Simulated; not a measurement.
BP: Al on a B site

Level of theory: DFT PBE, scalar-relativistic, plane waves, PAW. Settings: 420 eV cutoff, 2×2×2 k-mesh, shifted by half a step, Gaussian smearing of 0.01 eV, collinear spin in charge +1, -1 alone.

Host crystal, relaxed:

```
B P
1.0
     3.19974    0.00000    0.00000
    -1.59987    2.77106    0.00000
     0.00000    0.00000    5.30562
B P
2 2
Direct
  0.66667 0.33333 0.50038
  0.33333 0.66667 0.00038
  0.66667 0.33333 0.87462
  0.33333 0.66667 0.37462
```

Supercell of 36 atoms, rows in host cell vectors: 1 -1 1; 1 2 1; -2 -1 1. Atoms relax at the host's cell from a start displaced at random by 0.05 Å near the defect, so other minima may exist. The cell is small, so energies carry finite-size errors of tenths of an eV. The host's Kohn–Sham gap is 1.08 eV.

Starting moments were lost in some runs.

Defect: Al on a B site at (0.667, 0.333, 0.500) of the host cell, charge 0.

**Question.** Give the relaxed supercell.

**Answer.**
```xyz
36
Lattice="4.7996 -2.7711 5.3056 0.0000 5.5421 5.3056 -4.7996 -2.7711 5.3056" Properties=species:S:1:pos:R:3 pbc="T T T"
Al   -0.0041   -1.8481    7.9632
B    -1.6202    0.9455    7.9642
B     3.2234   -1.8452    7.9642
B    -3.2316   -1.8452    7.9643
B     1.6123    0.9456    7.9643
B     1.6073    0.8975   13.2699
B    -0.0040    3.6940    7.9535
B    -0.0040   -1.8481   13.2855
B    -1.6152    0.8975   13.2699
B    -1.6318   -0.9083    5.2490
B     1.6195   -0.9108   10.6769
B     1.6239   -0.9083    5.2490
B    -0.0040   -3.7227   10.6769
B    -0.0040    1.8402    5.3096
B    -0.0040    1.8144   10.5546
B     3.1902    1.8498   10.6152
B    -1.6274   -0.9108   10.6769
B    -3.1982    1.8499   10.6152
P    -0.0039   -1.8481   10.1857
P    -1.6115    0.9071    9.9355
P    -1.6137    0.9375    4.6298
P     1.6058    0.9375    4.6299
P     1.6035    0.9071    9.9355
P    -3.2212   -1.8468    4.6299
P    -0.0039   -1.8481    4.6360
P    -0.0040    3.6940    4.6548
P     3.2133   -1.8468    4.6298
P    -1.7938   -0.8148    7.1897
P    -3.1806    1.8600    7.3386
P     1.7857   -0.8148    7.1897
P    -0.0040    1.8199    2.0330
P    -0.0040    1.8415    7.2945
P    -0.0040   -3.9147    7.1897
P    -1.6083   -0.9218    1.9888
P     3.1726    1.8600    7.3386
P     1.6003   -0.9218    1.9888
```
Around the defect: 3 P at 2.21 Å, 1 P at 2.22 Å. The run ended with a moment of 0.00 μB (no spin polarisation).

This wurtzite form isn't the usual stable structure of the compound.

Wall time of the runs with 36 atoms in the input, where recorded: PBE single point, 3.5 s on 4 threads of Arm Neoverse V1; PBE relaxation (3 runs), 82 s to 2.8 min each on 4 threads of Arm Neoverse N1. Launch command: `dft run input.yaml --threads 4 --pin off --max-ram 10240MiB --backend cpu --events-out ev --progress --plain --runs-dir out`. The times give a sense of scale, and aren't a controlled comparison. The machines were shared with other jobs. The program was a development build.
